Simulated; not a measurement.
Runs of the program on CoO. It takes space group I4/mmm (No. 139, tetragonal). The conventional cell has a = 3.016 Å, b = 3.016 Å, c = 4.215 Å, α = 90.00°, β = 90.00°, γ = 90.00°. Around Co (site symmetry 4/mmm) lie 6 O at 2.11 to 2.13 Å. O (site symmetry 4/mmm) has 6 Co at 2.11 to 2.13 Å as nearest neighbours.

| level | spin | U | fixed moment (μB) | gap on the mesh (eV) | pressure (GPa) | moment (μB) |
| --- | --- | --- | --- | --- | --- | --- |
| PBE+U | collinear, program default start | Co d U = 4 eV | - | 1.50 | 11.4 | 3.00 |
| LDA+U | collinear, random start | Co d U = 7 eV | - | 1.81 | (a) | 3.00 |
| LDA+U | collinear, ferromagnetic start | Co d U = 3 eV | - | 0.55 | -7.7 | 3.00 |
| LDA+U | collinear, program default start | Co d U = 3 eV | 0 | - | -29.2 | 0.00 |
| LDA+U | collinear, random start | Co d U = 3 eV | - | 0.55 | -7.7 | 3.00 |

Alike in all rows: task single point; potentials or basis built-in PAW; cell as given; k mesh 9 × 9 × 9; cutoff (eV) 420; smearing gaussian 0.05 eV.

Task: Estimate the missing entries.

Result: (a) -2.1.

Caveats: the magnetic or orbital state may not be the lowest; odd divisions of the mesh miss points on the zone boundary, where band edges often lie, so the gap on the mesh can be too wide (some runs); a cell with one magnetic atom can't hold antiferromagnetic order, which such compounds often take (some runs); the PAW data sets come from PBE, with cores solved anew for the run's functional, which leaves a small shift of forces and pressure (some runs); the pressure on the cell as given is tens of GPa (some runs); the total moment is fixed, so each spin has its own Fermi level (some runs); the thresholds are loose for stress (some runs).

A k mesh can miss the band edges.

Wall time of the runs with 2 atoms in the input: LDA+U single point (4 runs), 22 to 74 s each; PBE+U single point, 73 s. They ran on 2 threads of Intel Xeon Platinum 8259CL (Skylake/Cascade Lake). Launch command: `dft run input.yaml --threads 2 --pin off --max-ram 5632MiB --backend cpu --events-out ev --progress --plain --runs-dir out`. Each time covers all that its run computed. The hosts were shared with other jobs. The program was a development build.
